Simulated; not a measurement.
This script for a single point of TiI2 (distorted cell) with the program through its Python package holds a mistake.

`scf.py`
```python
"""Single point of TiI2, atoms off their sites."""

from pathlib import Path

import dft as az
from pymatgen.core import Lattice, Structure
from pymatgen.core import Structure
from pymatgen.io.ase import AseAtomsAdaptor
from pymatgen.symmetry.analyzer import SpacegroupAnalyzer

pmg_structure = Structure(
    Lattice([(3.86578, -0.02029, -0.04491), (-1.95046, 3.29609, 0.00702), (-0.08861, -0.03516, 7.63166)]),
    ["Ti", "I", "I"],
    [
        (0.9949, 0.00314, 0.01846),
        (0.32998, 0.66219, 0.22344),
        (0.69155, 0.30572, 0.77779),
    ],
)
crystal = az.Crystal.from_ase(AseAtomsAdaptor.get_atoms(pmg_structure))

# functional, basis and sampling
calc = (
    crystal.calculation()
    .functional("PBEsol")
    .basis(550)
    .kpoints(length=16)
    .occupations("cold", width=0.1)
    .compute(populations=True)
)
result = calc.run(threads=1)
r = result.report

n_atoms = len(r["lattice"]["sites"])
print("F =", round(r["free_energy"], 4), "eV for", n_atoms, "atoms")
print("E(sigma -> 0) =", round(r["energy_sigma0_ev"], 4), "eV, TS =", round(r["entropy_ts_ev"], 5), "eV")
print("closed by", r["closed_by"], "after", r["n_iterations"], "iterations")

files = Path(result.write_results("tables"))
print((files / "populations.tsv").read_text())

final = Structure(result.lattice.cell_ang, [s.symbol for s in result.lattice.sites], [s.position_frac for s in result.lattice.sites])
analyser = SpacegroupAnalyzer(final, symprec=0.01)
standard = analyser.get_conventional_standard_structure()
print(analyser.get_crystal_system(), analyser.get_space_group_symbol(), len(standard), "atoms in the conventional cell")
print("a b c (A):", [round(x, 4) for x in standard.lattice.abc], " angles:", [round(x, 2) for x in standard.lattice.angles])
print(f"mass density {float(final.density):.3f} g/cm^3")
```

Output of `python scf.py`:
```text
Traceback (most recent call last):
  File "scf.py", line 35, in <module>
    print("F =", round(r["free_energy"], 4), "eV for", n_atoms, "atoms")
                       ~^^^^^^^^^^^^^^^
KeyError: 'free_energy'
```

What is wrong, and how is it mended?

The fault: the report has no such key (the free energy stands under free_energy_ev). Mended:

```diff
--- before
+++ after
@@ -34,3 +34,3 @@
 n_atoms = len(r["lattice"]["sites"])
-print("F =", round(r["free_energy"], 4), "eV for", n_atoms, "atoms")
+print("F =", round(r["free_energy_ev"], 4), "eV for", n_atoms, "atoms")
 print("E(sigma -> 0) =", round(r["energy_sigma0_ev"], 4), "eV, TS =", round(r["entropy_ts_ev"], 5), "eV")
```

After the fix:

```console
$ python scf.py
F = -17340.2288 eV for 3 atoms
E(sigma -> 0) = -17340.2302 eV, TS = -0.00393 eV
closed by deck_thresholds after 8 iterations
# site	symbol	l	j	q
# orbitals = lowdin
# n_electrons = 46.000000
# spilling = 0.005421
0	Ti	0_3S	-	1.973840
0	Ti	0_4S	-	0.538132
0	Ti	1_3P	-	5.998680
0	Ti	2_3D	-	3.110797
1	I	0_5S	-	1.884345
1	I	1_5P	-	5.121200
1	I	2_4D	-	9.998622
2	I	0_5S	-	1.914896
2	I	1_5P	-	5.211060
2	I	2_4D	-	9.999074

triclinic P1 3 atoms in the conventional cell
a b c (A): [3.7948, 3.83, 7.6323]  angles: [90.22, 91.14, 119.07]
mass density 5.168 g/cm^3
```

Caveats:
- Total energies depend on the potentials; only differences at equal settings carry meaning. A total without «per atom» is that of the cell as typed.
- No spin polarisation was allowed.
- Under cold or Methfessel-Paxton smearing the entropy term is a generalised one and can be negative.
- For a metal this k-point mesh is coarse: on a finer one energies can move by several to tens of meV an atom and pressures by half a GPa or more, differences at one mesh by less.
- The cell is a database structure, distorted on purpose.
- Finished in 6.9 s on 1 thread of Intel(R) Xeon(R) 6975P-C (Granite Rapids) (shared host), peak memory 0.51 GiB.

(Lines on the test bed's own set-up are left out of the output.)
